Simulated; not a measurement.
Runs of the program on BaF2 (Frankdicksonite). It takes space group Fm-3m (No. 225, cubic). The conventional cell has a = 6.200 Å, b = 6.200 Å, c = 6.200 Å, α = 90.00°, β = 90.00°, γ = 90.00°. Ba (site symmetry m-3m) has 8 F at 2.68 Å as nearest neighbours. F (site symmetry -43m) has 4 Ba at 2.68 Å as nearest neighbours.

| task | level | spin | cell | k mesh | points for each segment of the path | gap on the mesh (eV) | pressure (GPa) | relaxed volume (Å³/atom) |
| --- | --- | --- | --- | --- | --- | --- | --- | --- |
| relaxation of cell and atoms | RPBE | off | relaxed | 8 × 8 × 8 | - | 6.78 | 0.0 | (d) |
| relaxation of cell and atoms | revPBE+D4 | off | relaxed | 8 × 8 × 8 | - | 6.97 | 0.0 | 20.53 |
| band structure | PBEsol | off | as given | 8 × 8 × 8 | 14 | 6.70 | -1.8 | - |
| band structure | PBEsol | SOC, no magnetisation | as given | 6 × 6 × 6 | 14 | 6.71 | -1.8 | - |
| band structure | LDA | SOC, no magnetisation | as given | 6 × 6 × 6 | 14 | 6.46 | -4.6 | - |
| relaxation of cell and atoms | RPBE+D4 | off | relaxed | 8 × 8 × 8 | - | 6.93 | 0.0 | (c) |
| relaxation of cell and atoms | BLYP+D4 | off | relaxed | 8 × 8 × 8 | - | 6.78 | 0.0 | 20.38 |
| band structure | RPBE | off | as given | 8 × 8 × 8 | 14 | 7.13 | 4.1 | - |
| relaxation of cell and atoms | BLYP+D3(BJ) | off | relaxed | 8 × 8 × 8 | - | (b) | 0.0 | 20.11 |
| relaxation of cell and atoms | revPBE+D3(BJ) | off | relaxed | 8 × 8 × 8 | - | 7.01 | 0.0 | 20.38 |
| band structure | LDA | off | as given | 8 × 8 × 8 | 14 | 6.45 | -4.6 | - |
| relaxation of cell and atoms | RPBE+D3(BJ) | off | relaxed | 8 × 8 × 8 | - | 7.62 | 0.0 | (a) |

Alike in all rows: potentials or basis built-in PAW; cutoff (eV) 420; smearing fermi-dirac 0.05 eV.

Q: Fill in the values left out.

A: (a) 17.90; (b) 6.84; (c) 20.75; (d) 21.41.

Caveats: the PAW data sets come from PBE, with cores solved anew for the run's functional, which leaves a small shift of forces and pressure; spin-orbit coupling is left out, which moves the levels of the heavy elements (some runs); the plane-wave basis is chosen anew once the cell has moved, so the energies of steps on either side of that aren't comparable (some runs).

A k mesh can miss the band edges, and rows without SOC leave out spin-orbit coupling on Ba.

Runs at the PBE level aren't shown here.

Time and hardware: 12 timed runs behind this (inputs of 3 atoms) took 2.8 to 33 s of wall time each (median 6.5 s), on 2 threads of Arm Neoverse V1. Among them: LDA band structure, 2.8 s; PBEsol band structure, 3 s; BLYP+D4 cell relaxation, 6.2 s; revPBE+D4 cell relaxation, 6.8 s; RPBE cell relaxation, 7.5 s; LDA band structure with spin-orbit coupling, 33 s. Launch command: `dft run input.yaml --threads 2 --pin off --max-ram 5632MiB --backend cpu --events-out ev --progress --plain --runs-dir out`. The times give a sense of scale, and aren't a controlled comparison. The hosts were shared with other jobs. The program was a development build.
